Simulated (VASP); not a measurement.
Write the native input for VASP 6.6.1 that does the following.

```yaml
Task: band structure
Functional: r2SCAN
Potentials_or_basis: VASP PAW PBE potentials, release 64 (Te, Cd)
Cutoff: 520 eV
k_mesh: 8 × 8 × 4
Occupations: gaussian, width 0.02 eV
Spin: no spin polarisation
Ladder: free
Further_INCAR_settings: ALGO = Normal; EDIFF = 1e-07; NBANDS = 26
```

The structure of CdTe lies in POSCAR:

```
CdTe
1.0
    4.6332671542      0.0000000000      0.0000000000
   -2.3166335771      4.0125270580      0.0000000000
    0.0000000000      0.0000000000      7.6024321800
Te Cd
2 2
Direct
    0.6666666667      0.3333333333      0.8746354400
    0.3333333333      0.6666666667      0.3746354400
    0.6666666667      0.3333333333      0.5003645600
    0.3333333333      0.6666666667      0.0003645600
```

Measurements of this composition are mostly on another form, of space group No. 216.

The input as run:

INCAR

```
PREC = Accurate ; ENCUT = 520
EDIFF = 1E-7 ; ISMEAR = 0
SIGMA = 0.02 ; LREAL = F
LASPH = T ; NELM = 60
ALGO = Normal ; ISIF = 2
LWAVE = F ; LCHARG = F
METAGGA = R2SCAN ; LMIXTAU = T
NBANDS = 26
```

KPOINTS

```
Automatic mesh
0
Gamma
  8 8 4
```

KPOINTS_OPT

```
path GMKGALHA,LM,KH
15
line-mode
reciprocal
 0.0000000000  0.0000000000  0.0000000000  G
 0.5000000000  0.0000000000  0.0000000000  M

 0.5000000000  0.0000000000  0.0000000000  M
 0.3333333333  0.3333333333  0.0000000000  K

 0.3333333333  0.3333333333  0.0000000000  K
 0.0000000000  0.0000000000  0.0000000000  G

 0.0000000000  0.0000000000  0.0000000000  G
 0.0000000000  0.0000000000  0.5000000000  A

 0.0000000000  0.0000000000  0.5000000000  A
 0.5000000000  0.0000000000  0.5000000000  L

 0.5000000000  0.0000000000  0.5000000000  L
 0.3333333333  0.3333333333  0.5000000000  H

 0.3333333333  0.3333333333  0.5000000000  H
 0.0000000000  0.0000000000  0.5000000000  A

 0.5000000000  0.0000000000  0.5000000000  L
 0.5000000000  0.0000000000  0.0000000000  M

 0.3333333333  0.3333333333  0.0000000000  K
 0.3333333333  0.3333333333  0.5000000000  H
```

Potentials or basis: VASP PAW PBE potentials, release 64 (Te, Cd).

Launch:

```console
$ cat potpaw_PBE.64/Te/POTCAR potpaw_PBE.64/Cd/POTCAR > POTCAR
$ mpirun -np 1 vasp_std > vasp.out
```

Results of the run:

```yaml
Pressure: 0.0 GPa
Band_gap_on_the_k_mesh: 1.20 eV, direct
Band_gap_along_the_path: 1.20 eV, direct
```

Caveat: the PAW data sets were made with another functional, which shifts forces and pressure a little; spin-orbit coupling is left out, which moves the levels of the heavy elements.

It took 25 min on 1 thread of AMD EPYC 7R13 Processor (Zen 3), with other jobs on the host, peak memory 0.37 GiB.
